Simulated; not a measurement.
CoO: the effect of functional

The system is CoO.

```
Co O
1.0
     3.13237    0.00000    0.00000
    -1.56618    2.71271    0.00000
     0.00000    0.00000    5.12197
Co O
2 2
Direct
  0.33333 0.66667 0.50336
  0.00000 0.00000 0.00347
  0.33333 0.66667 0.87156
  0.00000 0.00000 0.37161
```

Measurements of this composition are mostly on another form, of space group No. 225.

The cell isn't the ideal one: volume scaled by 0.94.

Alike in all runs:

```yaml
Program: an electronic-structure code
Task: single point
Potentials_or_basis: all-electron LAPW, scalar-relativistic
Basis_error_allowed: 0.002 eV/atom
k_mesh: 10 × 10 × 5
Occupations: fermi-dirac, width 0.05 eV
Spin: collinear spin, ferromagnetic start
Starting_moments: "[2.0, 2.0, 0.0, 0.0] μB"
```

Question: One run gave: gap on the mesh none; pressure -2.6 GPa. Which functional did it use?
A. PBEsol
B. r2SCAN
C. LDA

Answer: A.

```csv
functional,cutoff,gap on the mesh (eV),pressure (GPa)
LDA,432 eV (chosen from the basis error),none,-11.7
PBEsol,433 eV (chosen from the basis error),none,-2.6
r2SCAN,433 eV (chosen from the basis error),0.83,11.2
```

Caveats: the starting moments weren't kept; semilocal functionals often make such compounds metallic where correlation or magnetic order opens a gap, which also shifts bond lengths (some runs); an odd mesh through Γ misses points on the zone boundary, where band edges often lie (some runs).

A gap of «none» marks a metal or a gap under the smearing width.

Wall-clock times with 4 atoms in the input: LDA single point, 89 s; PBEsol single point, 90 s; r2SCAN single point, 2.1 min. They ran on 4 threads of Intel Xeon at 2.7 GHz. Launch command: `dft run input.yaml --threads 4 --pin off --max-ram 12288MiB --backend cpu --events-out ev --progress --plain --runs-dir out`. Each time covers all that its run computed. The hosts were shared, and the program was a development build.
